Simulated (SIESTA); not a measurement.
Input of a SIESTA 5.4.2 run:

Contents of Ta2O5.fdf:

```
SystemName                      Ta2O5
SystemLabel                     Ta2O5
NumberOfSpecies                 2
NumberOfAtoms                   7
%block ChemicalSpeciesLabel
  1  73 Ta
  2   8 O
%endblock ChemicalSpeciesLabel

LatticeConstant                 1.0 Ang
%block LatticeVectors
     4.4186220000    -3.3267620000     0.0000000000
     4.4186220000     3.3267620000     0.0000000000
    -4.1758940000     0.0000000000     4.4597330000
%endblock LatticeVectors
AtomicCoordinatesFormat         Fractional
%block AtomicCoordinatesAndAtomicSpecies
     0.7947340000     0.7680670000     0.8809120000  1  Ta
     0.2319330000     0.2052660000     0.1190880000  1  Ta
     0.0168370000     0.5027830000     0.0311110000  2  O
     0.1072140000     0.0820770000     0.2736890000  2  O
     0.9179230000     0.8927860000     0.7263110000  2  O
     0.4972170000     0.9831630000     0.9688890000  2  O
     0.5431400000     0.4568600000     0.5000000000  2  O
%endblock AtomicCoordinatesAndAtomicSpecies

%block kgrid.MonkhorstPack
    6   0   0  0.0
    0   6   0  0.0
    0   0   6  0.0
%endblock kgrid.MonkhorstPack
XC.Functional                   GGA
XC.Authors                      PBEsol
PAO.BasisSize                   DZP
PAO.EnergyShift                 0.003 Ry
Mesh.Cutoff                     800 Ry
OccupationFunction              FD
ElectronicTemperature           0.05 eV
MaxSCFIterations                120
SCF.MustConverge                false
SCF.Mixer.Method                Pulay
SCF.Mixer.Weight                0.25
SCF.Mixer.History               8
SCF.DM.Tolerance                5.0e-05
SCF.H.Tolerance                 1.0e-03 eV
WriteForces                     true
Charge.Mulliken                 end
%block PAO.Basis
  Ta 5
  n=5 0 2
    3.138 0.000
  n=6 0 2
    7.687 0.000
  n=5 1 2
    3.782 0.000
  n=6 1 1
    7.687
  n=5 2 2
    7.138 0.000
%endblock PAO.Basis
```

Potentials or basis: PseudoDojo 0.4 standard (PBEsol files), DZP (energy shift 0.003 Ry; two zetas on semicore shells).

Run with:

```console
$ siesta Ta2O5.fdf > Ta2O5.out 2>&1
```

(1) Estimate the pressure.

(2) Estimate the largest force.

Results:

(1) -2.1 GPa.

(2) 0.115 eV/Å.

Caveat: short orbitals over semicore shells can move pressures by several GPa; the basis of atomic orbitals isn't converged, which shifts pressures, moduli and gaps.

The PBEsol single point behind this (7 atoms in its input) took 51 s of wall time on one thread of AMD EPYC 9R45 (Zen 5). The host was shared with other jobs.
